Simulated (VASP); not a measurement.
The system is KNbO3.

```
Nb K O
1.0
     4.02918    0.00000    0.00000
     0.00000    4.02918    0.00000
     0.00000    0.00000    4.02918
Nb K O
1 1 3
Cartesian
  2.0146 2.0146 2.0146
  0.0000 0.0000 0.0000
  2.0146 2.0146 0.0000
  2.0146 0.0000 2.0146
  0.0000 2.0146 2.0146
```

Measurements of this composition are mostly on another form, of space group No. 38.

Program: VASP 6.6.1. Alike in all runs: cell as given.

Task: Order these runs on this cell by their pressure, lowest first.
A. level PBE+dDsC; potentials or basis VASP PAW PBE potentials, release 54 (Nb_sv, K_sv, O); spin SOC, no magnetisation; k mesh 5 × 5 × 5; cutoff (eV) 520; smearing fermi-dirac 0.1 eV
B. level PBE; potentials or basis VASP PAW PBE potentials, release 64 (Nb_sv_GW, K_sv_GW, O_GW); spin off; k mesh 7 × 7 × 7; cutoff (eV) 550; smearing gaussian 0.02 eV
C. level r2SCAN+D3(BJ); potentials or basis VASP PAW PBE potentials, release 64 (Nb_sv, K_sv, O); spin off; k mesh 7 × 7 × 7; cutoff (eV) 520; smearing gaussian 0.05 eV; monkhorst-Pack mesh yes; other keys shifted = yes; NBANDS = 44

Result: C (-5.8 GPa), A (-2.9 GPa), B (-0.8 GPa).

Caveats: the PAW data sets were made with another functional, which shifts forces and pressure a little (some runs).

Timing: 3 timed runs behind this (inputs of 5 atoms) took 38 s to 3 min of wall time each, on one MPI rank of Intel Xeon 6975P-C (Granite Rapids). Among them: PBE single point, 38 s; r2SCAN+D3(BJ) single point, 3 min. Launch command of the longest: `mpirun -np 1 vasp_std > vasp.out`. The times give a sense of scale, and aren't a controlled comparison. The hosts were shared with other jobs.
